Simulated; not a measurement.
Set up this calculation, as the native input.

| Item | Value |
| --- | --- |
| Task | relaxation of cell and atoms |
| Functional | LDA |
| Potentials or basis | built-in PAW |
| Cutoff | 420 eV (not typed: the program's choice for these potentials) |
| k mesh | 8 × 8 × 4 |
| Occupations | fermi-dirac, width 0.05 eV |
| Spin | no spin polarisation |

The system is GaP.

```
Ga P
1.0
     3.84172    0.00000    0.00000
    -1.92086    3.32703    0.00000
     0.00000    0.00000    6.33293
Ga P
2 2
Cartesian
  0.0000 2.2180 0.0003
  1.9209 1.1090 3.1668
  0.0000 2.2180 2.3682
  1.9209 1.1090 5.5346
```

Measurements of this composition are mostly on another form, of space group No. 216.

One way to write it, as run:

input.yaml

```yaml
crystal:
  lattice:
    - [3.8417188846, 0.0, 0.0]
    - [-1.9208594423, 3.3270261483, 0.0]
    - [0.0, 0.0, 6.33293273]
  atoms:
    - { symbol: Ga, position: [0.3333333333, 0.6666666667, 5.449e-05] }
    - { symbol: Ga, position: [0.6666666667, 0.3333333333, 0.50005449] }
    - { symbol: P, position: [0.3333333333, 0.6666666667, 0.37394551] }
    - { symbol: P, position: [0.6666666667, 0.3333333333, 0.87394551] }
hamiltonian:
  xc: lda
  pseudopotentials: { kind: paw }
kpoints:
  mp_grid: { grid: [8, 8, 4] }
scf:
  occupations: { method: fermi_dirac, width: 0.05 }
output:
  forces: true
  stress: true
relax:
  f_tol: 0.01
  max_steps: 40
  cell: { stress_tol: 0.05 }
```

Potentials or basis: built-in PAW.

The run is started by

```console
$ dft run input.yaml --threads 2 --pin off --max-ram 5120MiB --backend cpu --events-out ev --progress --plain --runs-dir out
```

Results of the run:

```json
{
 "Relaxed volume": "19.58 Å³/atom",
 "Relaxed cell": "a = 3.799 Å, b = 3.799 Å, c = 6.265 Å, α = 90.00°, β = 90.00°, γ = 120.00°",
 "Space group after relaxing (to 0.05 Å)": "P6_3mc (No. 186)",
 "Energy gained by relaxing": "5.9 meV/atom",
 "Ionic steps": "5",
 "Pressure after relaxing": "0.0 GPa",
 "Band gap on the k mesh": "1.28 eV"
}
```

Caveat: the plane-wave basis is chosen anew once the cell has moved, so the energies of steps on either side of that aren't comparable; the PAW data sets come from PBE, with cores solved anew for the run's functional, which leaves a small shift of forces and pressure.

Wall time 11 s on 2 threads of Arm Neoverse V2, with other jobs on the host, peak memory 0.3 GiB.
